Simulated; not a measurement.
Crystal: Rh.

```
Rh
1.0
     2.73098    0.00000    0.00000
    -1.36549    2.36510    0.00000
     0.00000    0.00000    4.42849
Rh
2
Direct
  0.33333 0.66667 0.25000
  0.66667 0.33333 0.75000
```

This isn't the form of Rh at room conditions, which is fcc.

Base run:

```yaml
Program: an electronic-structure code
Functional: r2SCAN
Potentials_or_basis: all-electron LAPW, scalar-relativistic
Cutoff: 270 eV (chosen from the basis error)
Basis_error_allowed: 0.001 eV/atom
k_mesh: 11 × 11 × 6
Occupations: fermi-dirac, width 0.05 eV
Spin: no spin polarisation
```

Its results: pressure -9.6 GPa.

Task: The run is repeated on the same cell with these changes: functional from r2SCAN to PBEsol. What comes out?

Result: Pressure -13.7 GPa.

Of two timed runs behind this (inputs of 2 atoms), the shorter needed 7.9 s of wall time and the longer 34 s, on one thread of AMD EPYC 9R45 (Zen 5) or Intel Xeon at 2.7 GHz. The hosts were shared, and the program was a development build.
